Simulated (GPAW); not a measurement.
Te2Pd (Merenskyite):

```
CELL_PARAMETERS angstrom
4.03650 0.00000 0.00000
-2.01825 3.49571 0.00000
0.00000 0.00000 5.12620
ATOMIC_POSITIONS crystal
Te 0.66667 0.33333 0.75000
Te 0.33333 0.66667 0.25000
Pd 0.00000 0.00000 0.00000
```

- Program: GPAW 26.7.0
- Task: relaxation of cell and atoms
- Functional: revPBE
- Dispersion: D4
- Potentials or basis: the program's PAW data sets (release 1.2.1) made for this functional
- Cutoff: 600 eV
- Basis: pw
- k mesh: 6 × 6 × 4
- Occupations: fermi-dirac, width 0.05 eV
- Spin: no spin polarisation

At the start: pressure 2.2 GPa; volume 24.11 Å³/atom.

**Question.** Where does the relaxation end?

**Answer.** Over 12 steps the energy falls by 37.8 meV/atom and the volume is 23.53 Å³/atom (-2.4 %); space group P-3m1 (No. 164, to 0.05 Å).

Step by step:
| step | energy change (eV) | largest force (eV/Å) | pressure (GPa) | volume (Å³) |
| --- | --- | --- | --- | --- |
| 1 | 0.0000 | 1.0338 | 2.22 | 72.33 |
| 2 | -0.0317 | 0.8253 | 1.13 | 72.68 |
| 3 | -0.0839 | 0.2177 | -1.70 | 73.48 |
| 4 | -0.0899 | 0.1165 | -1.95 | 73.34 |
| 5 | -0.1023 | 0.0326 | -1.84 | 72.46 |
| 6 | -0.1093 | 0.1112 | -1.05 | 71.28 |
| 7 | -0.1117 | 0.0733 | -0.42 | 70.78 |
| 8 | -0.1126 | 0.0072 | 0.04 | 70.56 |
| 9 | -0.1127 | 0.0011 | 0.05 | 70.57 |
| 10 | -0.1131 | 0.0216 | 0.05 | 70.62 |
| 11 | -0.1134 | 0.0233 | 0.04 | 70.62 |
| 12 | -0.1134 | 0.0104 | 0.01 | 70.58 |

Final structure:
```
Te Pd
1.0
     4.03036    0.00000    0.00000
    -2.01518    3.49039    0.00000
     0.00000    0.00000    5.01713
Te Pd
2 1
Direct
  0.66667 0.33333 0.72540
  0.33333 0.66667 0.27460
  0.00000 0.00000 0.00000
```

Caveat: the real-space grid changes only in steps as the cell moves; pairwise dispersion overbinds metals, which lowers pressure and volume.

The revPBE+D4 cell relaxation behind this (3 atoms in its input) took 12 min on one thread of Arm Neoverse N1. The host was shared with other jobs.
